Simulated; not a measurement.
## BaBiClO2: moving Ba off its site

BaBiClO2, I4mm, a = 4.080 Å, c = 13.779 Å. The structure is a Materials Project entry; whether it is the stable form wasn't checked. The program: PBE, PAW, 420 eV, Γ-centred 10×10×10 mesh on 5 atoms, Gaussian smearing 0.05 eV; no spin polarisation.

```yaml
crystal:
  lattice:
    - [-2.03977, 2.03977, 6.88934]
    - [2.03977, -2.03977, 6.88934]
    - [2.03977, 2.03977, -6.88934]
  atoms:
    - { symbol: Ba, position: [0.86143, 0.86143, 0.00000] }
    - { symbol: Bi, position: [0.17339, 0.17339, 0.00000] }
    - { symbol: Cl, position: [0.48014, 0.48014, 0.00000] }
    - { symbol: O, position: [0.74252, 0.24252, 0.50000] }
    - { symbol: O, position: [0.24252, 0.74252, 0.50000] }
```

Atom 1 (Ba) moves by x along the unit vector (0.577, 0.577, 0.577), with its periodic images; all else is held. y is the free energy of the cell over the start, F the force along the path summed over the moved atoms.

```
 x (Å) y (meV) F (eV/Å)
-0.600        ?         ?
-0.400    614.7      3.59
-0.200    130.6      1.41
 0.000      0.0      0.00
 0.200    100.8     -0.96
 0.400    380.0     -1.84
 0.600    859.5     -3.04
```

Task: Fit y = c2 x² + c3 x³ + c4 x⁴ to the energies of the other rows, give the force constant, and predict energy and force of the missing row.

Result: Least squares on the rows shown. y = 2807.3 x² − 1832.7 x³ + 1887.9 x⁴. The force constant is 2 c2 = 5.61 eV/Å² (for all images moving together, not for a lone atom). The force −dy/dx at the missing row is 6.98 eV/Å (computed 6.87). At x = -0.600 the fit asked for gives 1651.2 meV. The run gave 1641.6 meV, so the fit is 9.6 meV too high, a small miss on the scale of the series.

Spin–orbit coupling is left out, which can shift energies with elements as heavy as these.

Cost: 7 runs of about 11 core-minutes in all, on Arm Neoverse V1 (shared hosts).